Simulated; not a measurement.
Structure relaxation of CsNa₂

Theory: DFT PBE, scalar-relativistic, plane waves, PAW.

The start is a database structure of CsNa₂, space group P6_3/mmc (No. 194).

Input of the last, converged step (default PAW datasets):

```yaml
crystal:
  lattice:
    - [7.8514601365, 0.0, 0.0]
    - [-3.9257300683, 6.799563935, 0.0]
    - [0.0, 0.0, 13.09002421]
  atoms:
    - { symbol: Cs, position: [0.66666667, 0.33333333, 0.937947] }
    - { symbol: Cs, position: [0.33333333, 0.66666667, 0.062053] }
    - { symbol: Cs, position: [0.33333333, 0.66666667, 0.437947] }
    - { symbol: Cs, position: [0.66666667, 0.33333333, 0.562053] }
    - { symbol: Na, position: [0.0, 0.0, 0.0] }
    - { symbol: Na, position: [0.0, 0.0, 0.5] }
    - { symbol: Na, position: [0.16386454, 0.32772908, 0.75] }
    - { symbol: Na, position: [0.67227092, 0.83613546, 0.75] }
    - { symbol: Na, position: [0.16386454, 0.83613546, 0.75] }
    - { symbol: Na, position: [0.83613546, 0.67227092, 0.25] }
    - { symbol: Na, position: [0.32772908, 0.16386454, 0.25] }
    - { symbol: Na, position: [0.83613546, 0.16386454, 0.25] }
basis:
  ecutwfc: 420
kpoints:
  mp_grid: { grid: [6, 6, 4] }
hamiltonian:
  xc: pbe
scf:
  occupations: { method: gaussian, width: 0.1 }
output:
  forces: true
  stress: true
  eigenvalues: true
  write_density: true
  write_potential: true
  elf: true
  volumetric_format: npy
relax:
  adjacent_minimum: "off"
  f_tol: 0.01
  max_steps: 80
  cell: { stress_tol: 0.05 }
```

Launched as:

```bash
dft run input.yaml --threads 1 --pin off --max-ram 2560MiB --backend cpu --events-out ev --progress --plain --runs-dir out
```

It took 4.8 min on 1 thread of Arm Neoverse V1, with other jobs on the host, peak memory 1.1 GiB.

End of the output:

```
SCF converged after 6 iterations
Free energy (F): -34574.397688 eV
Harris-Foulkes:  -34574.397688 eV  (|F-HF|=1.53e-10)
Internal energy: -34574.355497 eV  (E = F + TS)
E sigma→0 (E₀):  -34574.376593 eV
Entropy (-TS):   -0.042191 eV (-3.516 meV/atom)
Fermi energy:    2.406371 eV
--- Per-component energies (eV) ---
  E_band       = -2239.364444
  E_kinetic    = 1525.876713
  E_local      = -13627.274685  (includes V_loc(G=0)·N_el)
  E_nonlocal   = 1041.388326
  E_hartree    = 5058.614396
  E_xc         = -999.145850
  E_vxc        = -893.560744  (∫ρ·V_xc dr)
  E_paw        = -22372.453572  (= ΣΔE_a)
  E_vpaw       = -403.021407  (= ΣTr[D̂ρ^β])
  E_aug_tail   = -0.000246  (compensation charges beyond the density's cutoff)
  E_ewald      = -5201.360578
  E_smearing   = -0.042191  (= −TS)
  E_closure    =  0.000000  (closes the sum)
  Σ components = -34574.397688   (vs F -34574.397688, Δ=0.00e0)
--- Forces (eV/Å), atoms counted from 1 ---
  atom   1  Cs     0.00000000     0.00000000     0.00048701
  atom   2  Cs     0.00000000     0.00000000    -0.00048701
  atom   3  Cs     0.00000000     0.00000000     0.00048701
  atom   4  Cs     0.00000000     0.00000000    -0.00048701
  atom   5  Na     0.00000000     0.00000000     0.00000000
  atom   6  Na     0.00000000     0.00000000     0.00000000
  atom   7  Na     0.00000000    -0.00000642     0.00000000
  atom   8  Na     0.00000556     0.00000321     0.00000000
  atom   9  Na    -0.00000556     0.00000321     0.00000000
  atom  10  Na     0.00000000     0.00000642     0.00000000
  atom  11  Na    -0.00000556    -0.00000321     0.00000000
  atom  12  Na     0.00000556    -0.00000321     0.00000000
  max |Σ_I F_I| component: 7.23e-19 eV/Å
--- Stress (GPa, compression-positive) ---
        0.004411       0.000000       0.000000
        0.000000       0.004411       0.000000
        0.000000       0.000000       0.006640
  P = ⅓ Tr σ = 0.0052 GPa (0.052 kbar)
--- Relaxed structure (3 steps of the walk, 3 accepted, 1 SCFs on fresh bases) ---
  F+E_penalty+E_count = -34574.39768822 eV   max|allowed force component| = 4.870e-4 eV/Å   (the final SCF, on the basis selected at the relaxed cell)
  cell:  # Å, volume = 678.6136 Å³
    - [7.774205, 0.000000, 0.0]
    - [-3.887103, 6.732659, 0.0]
    - [0.0, 0.0, 12.965221]
  atoms:
    - { symbol: Cs, position: [0.666667, 0.333333, 0.937694] }
    - { symbol: Cs, position: [0.333333, 0.666667, 0.062306] }
    - { symbol: Cs, position: [0.333333, 0.666667, 0.437694] }
    - { symbol: Cs, position: [0.666667, 0.333333, 0.562306] }
    - { symbol: Na, position: [0.000000, 0.000000, 0.000000] }
    - { symbol: Na, position: [0.000000, 0.000000, 0.500000] }
    - { symbol: Na, position: [0.164553, 0.329105, 0.750000] }
    - { symbol: Na, position: [0.670895, 0.835447, 0.750000] }
    - { symbol: Na, position: [0.164553, 0.835447, 0.750000] }
    - { symbol: Na, position: [0.835447, 0.670895, 0.250000] }
    - { symbol: Na, position: [0.329105, 0.164553, 0.250000] }
    - { symbol: Na, position: [0.835447, 0.164553, 0.250000] }
```

Total energies depend on the potentials used, so only differences within one code and one set of settings carry meaning.

The result has space group P6_3/mmc (No. 194). Around Cs lie 12 Na at 4.56–4.64 Å and 4 Cs at 4.77–4.87 Å; Na on Wyckoff site a (2 atoms of the primitive cell) has 6 Na at 3.93 Å and 6 Cs at 4.56 Å; around Na on Wyckoff site h (6 atoms of the primitive cell) lie 6 Na at 3.84–3.94 Å and 6 Cs at 4.59–4.64 Å.

Against the elements it lies at 0.00 eV/atom. Energies over the elements count from the elements' standard structures at the same level, with no empirical corrections.

For metals, differences of a few meV/atom aren't resolved.

A structure relaxed within its symmetry needn't be a true minimum.